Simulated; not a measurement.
# B interstitial in CaS

Theory: DFT PBE, scalar-relativistic, plane waves, PAW. Settings: 420 eV cutoff, 2×2×2 k-mesh, shifted by half a step, Gaussian smearing of 0.01 eV, collinear spin in charge 0, +2 alone.

Host crystal, relaxed:

```xyz
2
Lattice="0.0000 2.8559 2.8559 2.8559 0.0000 2.8559 2.8559 2.8559 0.0000" Properties=species:S:1:pos:R:3 pbc="T T T"
Ca    0.0000    0.0000    0.0000
S     2.8559    2.8559    2.8559
```

Supercell of 32 atoms, rows in host cell vectors: 3 -1 -1; -1 3 -1; -1 -1 3. Atoms relax at the host's cell, keeping the symmetry that the supercell leaves at the site. The cell is small, so energies carry finite-size errors of tenths of an eV. The host's Kohn–Sham gap is 2.38 eV. Atoms are taken from and returned to the elements' standard states.

Defect: B interstitial at (0.250, 0.250, 0.250) of the host cell.

(1) What is the formation energy of the neutral defect?

(2) Does the neutral defect carry a moment, and how do its surroundings relax?

## Answers

(1) 6.23 eV.

(2) It changes the cell's moment by 0.50 μB (a fraction, from partly filled bands). The nearest neighbours before are 4 S at 2.47 Å, 4 Ca at 2.47 Å; after relaxation the atoms near the site are 4 S at 2.48 Å, 4 Ca at 2.61 Å; the largest move is 0.14 Å.

Timing: 8 of the runs behind this took 0.82 s to 3.5 min of wall time each (median 33 s), on 1 to 10 threads of various AMD EPYC, Arm Neoverse and Intel Xeon processors (where recorded). Some machines were shared with other jobs. The program was a development build.
